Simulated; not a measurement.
The system is Cd2SeS.

```
Cd Se S
1.0
     4.29765    0.00000    0.00000
    -2.14883    3.72188    0.00000
     0.00000    0.00000    7.00787
Cd Se S
2 1 1
Direct
  0.33333 0.66667 0.00964
  0.00000 0.00000 0.49023
  0.33333 0.66667 0.62575
  0.00000 0.00000 0.12238
```

The cell comes from a database or a generator and needn't be the stable form of this composition.

Base run:

| Item | Value |
| --- | --- |
| Program | unnamed code |
| Functional | PBEsol |
| Potentials or basis | all-electron LAPW, scalar-relativistic |
| Cutoff | 246 eV |
| Density cutoff | 984 eV |
| Basis error allowed | 0.002 eV/atom |
| k mesh | 7 × 7 × 4 |
| Occupations | fermi-dirac, width 0.05 eV |
| Spin | no spin polarisation |

Its results: band gap on the k mesh 0.56 eV, direct; pressure -2.9 GPa; largest force 0.031 eV/Å.

**Question.** After a change of settings the same cell gave: band gap on the k mesh 1.15 eV, direct; pressure -1.3 GPa; largest force 0.046 eV/Å. Which change was it?
A. functional from PBEsol to LDA
B. potentials or basis from all-electron LAPW, scalar-relativistic to all-electron PAW datasets made for the crystal
C. potentials or basis from all-electron LAPW, scalar-relativistic to all-electron LAPW, non-relativistic
D. basis error allowed from 0.002 eV/atom to 0.001 eV/atom

**Answer.** C.

Caveats: relativity is left out, which matters for the heavier elements (some runs).

Not every run made on this cell is shown here.

Run times: 8 timed runs behind this (inputs of 4 atoms) took 9.9 s to 3.1 min of wall time each (median 41 s), on 2 threads of Arm Neoverse V2. Of these: PBEsol single point (2 runs), 9.9 to 39 s each; PBEsol band structure (4 runs), 22 to 46 s each; LDA band structure, 42 s. Each time covers all that its run computed. The hosts were shared, and the program was a development build.
